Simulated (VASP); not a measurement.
Crystal: VBrO.

```
V Br O
1.0
     3.38000    0.00000    0.00000
     0.00000    3.77500    0.00000
     0.00000    0.00000    8.42500
V Br O
2 2 2
Direct
  0.50000 0.50000 0.10400
  0.00000 0.00000 0.89600
  0.00000 0.50000 0.32800
  0.50000 0.00000 0.67200
  0.00000 0.50000 0.96300
  0.50000 0.00000 0.03700
```

Base run:

* Program: VASP 6.6.1
* Functional: PBEsol
* Potentials or basis: VASP PAW PBE potentials, release 64 (V_sv, Br, O)
* Cutoff: 520 eV
* k mesh: 7 × 6 × 3
* Occupations: gaussian, width 0.05 eV
* Spin: collinear spin, antiferromagnetic start
* Starting moments: [2.0, -2.0, 0.0, 0.0, 0.0, 0.0] μB
* Hubbard terms: V d U = 3 eV

Its results: band gap on the k mesh 1.35 eV, indirect (least direct gap 1.36 eV); pressure 2.8 GPa; net moment 0.00 μB per cell; site moments V +1.86, -1.86; Br -0.02, +0.02; O +0.01, -0.01 μB; largest force 0.597 eV/Å.

Problem. The run is repeated on the same cell with these changes: spin from collinear spin, antiferromagnetic start to collinear spin, ferromagnetic start; moments at the start from [2.0, -2.0, 0.0, 0.0, 0.0, 0.0] to [2.0, 2.0, 0.0, 0.0, 0.0, 0.0]. What comes out?

Solution. Band gap on the k mesh 1.13 eV, indirect (least direct gap 1.28 eV); pressure 2.8 GPa; net moment 4.00 μB per cell; site moments V +1.91; Br -0.02; O -0.01 μB; largest force 0.712 eV/Å.

Caveats: the PAW data sets were made with another functional, which shifts forces and pressure a little; an odd mesh through Γ misses points on the zone boundary, where band edges often lie; this functional lacks dispersion, which binds the layers, so the pressure and a relaxed spacing across them are unreliable.

Time and hardware: two timed runs behind this (PBEsol+U single point; inputs of 6 atoms) took 6.4 min of wall time each, on one MPI rank of Intel Xeon Platinum 8488C (Sapphire Rapids). Launch command: `mpirun -np 1 vasp_std > vasp.out`. The hosts were shared, so the times are rough.
